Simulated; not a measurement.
Calculated ⁸⁷Sr nuclear quadrupole resonance for Sr3Zn3TeP2O14

Cell: a Materials Project structure (computed, not necessarily an observed phase).

Space group P321 (No. 150); a = 8.4192, c = 5.2414 Å, γ = 120.00°.

| site | Wyckoff | site symmetry | x | y | z |
| --- | --- | --- | --- | --- | --- |
| Sr | 3e | .2. | 0.4298 | 0.4298 | 0.0000 |
| Zn | 3f | .2. | 0.7615 | 0.7615 | 0.5000 |
| Te | 1a | 32. | 0.0000 | 0.0000 | 0.0000 |
| P | 2d | 3.. | 0.3333 | 0.6667 | 0.4543 |
| O10 | 6g | 1 | 0.9077 | 0.7788 | 0.2095 |
| O16 | 2d | 3.. | 0.3333 | 0.6667 | 0.7486 |
| O18 | 6g | 1 | 0.5140 | 0.6886 | 0.3369 |

One atom of each set is listed.

All values are calculated (DFT, r2SCAN, plane waves and PAW, scalar-relativistic, 500 eV cutoff, Γ-centred 4×4×5 k-points, Fermi–Dirac smearing 0.02 eV), not measured.

⁸⁷Sr: I = 9/2, Q = 305.0 mb (year-2017 value). Static lattice, zero field.

Problem. At which frequencies do the ⁸⁷Sr NQR lines lie?

Solution. For I = 9/2 and η = 0 the lines are |C_Q|/24 times 1, 2, 3 and 4; η shifts the lowest up most. At large η the states mix, and weaker lines appear at sums of the main ones; lines under 5 % of the strongest are left out.

```
site  atoms  V_zz (10²¹ V/m²)  C_Q (MHz)     η        line frequencies (MHz)
  Sr      3             -4.49      -33.1  0.34  2.39, 2.57, 4.05, 4.95, 5.47
```

At this cell the r2SCAN pressure is -5 GPa, so with r2SCAN the cell would shrink if it were relaxed. The entry's cell may itself be off. The largest force is 0.5 eV/Å, so the atoms aren't at the calculated equilibrium and relaxing them would move these values. Without spin–orbit coupling (the program notes it for Sr) the gradients can shift by some per cent, and by up to a factor of two, as the program warns.

Time and hardware: the run behind this (23 atoms in its input) needed 2.3 min (wall time) on one thread of Intel Xeon Platinum 8488C (Sapphire Rapids). The command was `dft run input.yaml --threads 1 --pin off --max-ram 2560MiB --backend cpu --events-out ev --progress --plain --runs-dir out`. The host was shared, and the program was a development build.
